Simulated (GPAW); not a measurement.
The system is AgI.

```
CELL_PARAMETERS angstrom
0.00000 3.23650 3.23650
3.23650 0.00000 3.23650
3.23650 3.23650 0.00000
ATOMIC_POSITIONS crystal
I 0.75000 0.75000 0.75000
Ag 0.00000 0.00000 0.00000
```

Measurements of this composition are mostly on another form, of space group No. 229.

```yaml
Program: GPAW 26.7.0
Task: single point
Functional: PBE
Potentials_or_basis: GPAW PAW data sets (gpaw-data 1.2.1)
Cutoff: 600 eV
Basis: pw
k_mesh: 7 × 7 × 7
Occupations: fermi-dirac, width 0.05 eV
Spin: no spin polarisation
```

On this cell: pressure 2.5 GPa; largest force zero by symmetry; band gap on the k mesh 1.34 eV, direct.

The same run follows on a disturbed copy (atoms moved at random, drawn with an rms of 0.05 Å):

```xyz
2
Lattice="0.0000 3.2365 3.2365 3.2365 0.0000 3.2365 3.2365 3.2365 0.0000" Properties=species:S:1:pos:R:3 pbc="T T T"
I     4.8539    4.8442    4.8649
Ag   -0.0463   -0.0280   -0.0167
```

**Question.** What changes?

**Answer.** The energy moves by +2.2 meV/atom; pressure 2.5 GPa; largest force 0.165 eV/Å; band gap on the k mesh 1.31 eV, direct.

Forces in eV/Å, atoms in the order of the input:
```
I   -0.128 -0.062 -0.083
Ag   0.128  0.062  0.082
```

Stress tensor (GPa, compression positive):
```
2.53 0.36 0.26
0.36 2.56 0.57
0.26 0.57 2.55
```

Caveats: spin-orbit coupling is left out, which moves the levels of the heavy elements.

Of two timed runs behind this (PBE single point; inputs of 2 atoms), the shorter took 18 s of wall time and the longer 2.3 min, on one thread of Arm Neoverse V2. The hosts were shared, so the times are rough.
